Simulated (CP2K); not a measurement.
Input of a CP2K 2026.2 run:

The input fesi2_scf.inp:

```
&GLOBAL
  PROJECT fesi2_scf
  RUN_TYPE ENERGY_FORCE
  PRINT_LEVEL LOW
&END GLOBAL
&FORCE_EVAL
  METHOD QS
  STRESS_TENSOR ANALYTICAL
  &DFT
    BASIS_SET_FILE_NAME BASIS_MOLOPT_UZH
    POTENTIAL_FILE_NAME POTENTIAL_UZH
    UKS T
    MULTIPLICITY 5
    &MGRID
      CUTOFF 500
      REL_CUTOFF 60
      NGRIDS 4
    &END MGRID
    &QS
      METHOD GPW
      EPS_DEFAULT 1.0E-9
    &END QS
    &KPOINTS
      SCHEME MONKHORST-PACK 8 8 4
      GAMMA_CENTERED T
      SYMMETRY T
      SYMMETRY_BACKEND SPGLIB
    &END KPOINTS
    &SCF
      SCF_GUESS ATOMIC
      EPS_SCF 1.0E-6
      MAX_SCF 150
      ADDED_MOS 15 19
      CHOLESKY OFF
      EPS_EIGVAL 1.0E-7
      &DIAGONALIZATION ON
        ALGORITHM STANDARD
      &END DIAGONALIZATION
      &MIXING ON
        METHOD PULAY_MIXING
        ALPHA 0.4
        BETA 1.5
        NBUFFER 6
      &END MIXING
      &SMEAR ON
        METHOD FERMI_DIRAC
        ELECTRONIC_TEMPERATURE [K] 580.226
        FIXED_MAGNETIC_MOMENT 3.0
      &END SMEAR
    &END SCF
    &XC
      &XC_FUNCTIONAL
        &PBE
          PARAMETRIZATION PBESOL
        &END PBE
      &END XC_FUNCTIONAL
    &END XC
    &PRINT
      &KPOINTS ON
      &END KPOINTS
      &MULLIKEN ON
      &END MULLIKEN
      &MO ON
        ENERGIES T
        OCCUPATION_NUMBERS T
        &EACH
          QS_SCF 0
        &END EACH
        ADD_LAST NUMERIC
      &END MO
    &END PRINT
  &END DFT
  &SUBSYS
    &CELL
      A 2.6840000000 0.0000000000 0.0000000000
      B 0.0000000000 2.6840000000 0.0000000000
      C 0.0000000000 0.0000000000 5.1280000000
      PERIODIC XYZ
    &END CELL
    &COORD
      Fe  0.0000000000 0.0000000000 0.0000000000
      Si  1.3420000000 1.3420000000 3.7434400000
      Si  1.3420000000 1.3420000000 1.3845600000
    &END COORD
    &KIND Fe
      BASIS_SET DZVP-MOLOPT-PBE-GTH-q16
      POTENTIAL GTH-PBE-q16
      MAGNETIZATION 3.0
    &END KIND
    &KIND Si
      BASIS_SET DZVP-MOLOPT-PBE-GTH-q4
      POTENTIAL GTH-PBE-q4
    &END KIND
    &PRINT
      &ATOMIC_COORDINATES ON
      &END ATOMIC_COORDINATES
      &CELL ON
      &END CELL
      &SYMMETRY ON
      &END SYMMETRY
    &END PRINT
  &END SUBSYS
  &PRINT
    &FORCES ON
    &END FORCES
    &STRESS_TENSOR ON
    &END STRESS_TENSOR
  &END PRINT
&END FORCE_EVAL
```

Potentials or basis: POTENTIAL_UZH Fe GTH-PBE-q16, Si GTH-PBE-q4; DZVP-MOLOPT-PBE-GTH basis.

Run with:

```console
$ OMP_NUM_THREADS=1 cp2k.psmp -i fesi2_scf.inp -o fesi2_scf.out
```

(1) What does it give for the Mulliken charges?

(2) What does it give for the largest force?

(3) Predict the pressure.

## Answers

(1) Fe -0.45; Si +0.23 e.

(2) 2.627 eV/Å.

(3) 38.6 GPa.

Caveat: the pressure on the cell as given is tens of GPa; the potentials were made for another functional, which shifts forces and pressure; the basis of atomic orbitals isn't converged, which shifts pressures, moduli and gaps.

Cost: the PBEsol single point behind this (3 atoms in its input) needed 6 min of wall time on one thread of Arm Neoverse V1. The host was shared with other jobs, which can slow a run.
